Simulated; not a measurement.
# Na3YCl6 (R-3): zone-centre phonons and dielectric response

Perturbation theory with PBEsol in a PAW code on the PBEsol cell, ground state and force constants on a 4×4×4 mesh. The values are computed, spin-unpolarised, and not measurements.

It is trigonal, R-3 (No. 148); a = 7.030 Å, c = 18.495 Å in the conventional setting, 26.38 Å³ an atom. Around Na lie 6 Cl at 2.75–2.94 Å; around Na lie 6 Cl at 2.80 Å; around Y lie 6 Cl at 2.62 Å; around Cl lie 1 Y at 2.62 Å and 3 Na at 2.75–2.94 Å.

```cif
data_structure
_symmetry_space_group_name_H-M 'R-3:H'
_symmetry_Int_Tables_number 148
_cell_length_a 7.0296
_cell_length_b 7.0296
_cell_length_c 18.4948
_cell_angle_alpha 90.000
_cell_angle_beta 90.000
_cell_angle_gamma 120.000
_cell_volume 791.49
loop_
_atom_site_label
_atom_site_type_symbol
_atom_site_symmetry_multiplicity
_atom_site_Wyckoff_symbol
_atom_site_fract_x
_atom_site_fract_y
_atom_site_fract_z
_atom_site_occupancy
Na1 Na 6 c 0.66667 0.33333 0.13451 1
Na2 Na 3 b 0.33333 0.66667 0.16667 1
Y1 Y 3 a 0.00000 0.00000 0.00000 1
Cl1 Cl 18 f 0.97337 0.35601 0.24703 1
```

Optical modes without the longitudinal term:
```csv
ω (cm⁻¹),degeneracy,"IR intensity, summed over the level ((D/Å)²/amu)"
73,2,0.00
79,2,0.60
81,1,0.11
93,1,0.00
97,2,0.27
110,1,6.06
118,2,0.00
127,1,0.00
132,1,0.00
138,1,0.08
155,2,8.31
169,2,0.00
169,1,2.35
175,2,2.09
215,2,0.00
245,2,13.59
252,1,6.53
267,1,0.00
```

All optical modes at Γ are real, from 73 to 267 cm⁻¹ without the longitudinal term; this says nothing of other wave vectors. With the long-range field the highest mode reaches 304 cm⁻¹. Of the real levels 10 are infrared active, the strongest at 245 cm⁻¹.

The electronic dielectric tensor ε∞ is 2.63 along x and y, 2.78 along z. With the ions relaxed, ε⁰ is 5.7 along x and y, 8.5 along z. Born charges, averaged over directions: Na +1.12 to +1.22, Y +3.43, Cl -1.15 e.

For comparison, on the r2SCAN cell the mean ε∞ is 2.53 with r2SCAN (ground state on 4×4×4; least gap 5.86 eV), 2.64 with PBE.

Timing: 8 timed runs behind this took 4 s to 2 min of wall time each (median 15 s), on 4 threads of Intel Xeon 6975P-C (Granite Rapids). For example: PBE band structure (10 atoms), 4 s; r2SCAN single point (10 atoms), 5.2 s; PBEsol relaxation (10 atoms), 7.4 s; PBE relaxation (10 atoms), 7.6 s; r2SCAN relaxation (10 atoms), 23 s; PBEsol phonon run, 1.7 min. Launch command: `dft run input.yaml --threads 4 --pin off --max-ram 7372MiB --backend cpu --events-out ev --progress --plain --runs-dir out`. The times give a sense of scale, and aren't a controlled comparison. The hosts were shared, so the times are rough. The program was a development build.
